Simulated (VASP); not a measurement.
Runs of VASP 6.6.1 on HgS. It takes space group F-43m (No. 216, cubic). Conventional cell: a = 5.852 Å, b = 5.852 Å, c = 5.852 Å, α = 90.00°, β = 90.00°, γ = 90.00°. Hg (site symmetry -43m) has 4 S at 2.53 Å as nearest neighbours. S (site symmetry -43m) has 4 Hg at 2.53 Å as nearest neighbours. Measurements of this composition are mostly on another form, of space group No. 152.

```csv
task,level,spin,k mesh,smearing,grid for exact exchange (PRECFOCK),exchange at q = 0,mesh quality,gap on the mesh (eV),pressure (GPa)
band structure,SCAN0,off,4 × 4 × 4,fermi-dirac 0.05 eV,Fast,truncated,coarse,1.18,(a)
band structure,r2SCAN,off,8 × 8 × 8,fermi-dirac 0.05 eV,-,-,not flagged,-,2.8
band structure,rSCAN,off,8 × 8 × 8,fermi-dirac 0.05 eV,-,-,not flagged,-,2.8
single point,PBE,off,8 × 8 × 8,gaussian 0.012 eV,-,-,not flagged,none,4.6
band structure,SCAN,"SOC, no magnetisation",6 × 6 × 6,fermi-dirac 0.05 eV,-,-,not flagged,-,1.2
band structure,r2SCAN,"SOC, no magnetisation",6 × 6 × 6,fermi-dirac 0.05 eV,-,-,not flagged,-,(b)
band structure,SCAN,off,8 × 8 × 8,fermi-dirac 0.05 eV,-,-,not flagged,-,1.7
single point,PBE,off,8 × 8 × 8,gaussian 0.025 eV,-,-,not flagged,none,4.7
```

Alike in all rows: potentials or basis VASP PAW PBE potentials, release 64 (Hg, S); cell as given; cutoff (eV) 520.

Question: Fill in the values left out.

Answer: (a) 1.0; (b) 2.4.

Caveats: some runs use coarse meshes; the PAW data sets were made with another functional, which shifts forces and pressure a little (some runs); spin-orbit coupling is left out, which moves the levels of the heavy elements (some runs).

A k mesh can miss the band edges, and rows without SOC leave out spin-orbit coupling on Hg.

A gap of «none» marks a metal or a gap under the smearing width.

Wall times with 2 atoms in the input: PBE single point (2 runs), 12 to 14 s each; r2SCAN band structure, 2.2 min; rSCAN band structure, 2.6 min; SCAN band structure, 3.2 min; SCAN0 band structure, 19 min; r2SCAN band structure with spin-orbit coupling, 21 min; SCAN band structure with spin-orbit coupling, 24 min. They ran on one MPI rank of AMD EPYC 9R45 (Zen 5) or Intel Xeon 6975P-C (Granite Rapids). Launch command of the longest: `mpirun -np 1 vasp_ncl > vasp.out`. Each time covers all that its run computed. The hosts were shared with other jobs, which can slow a run.
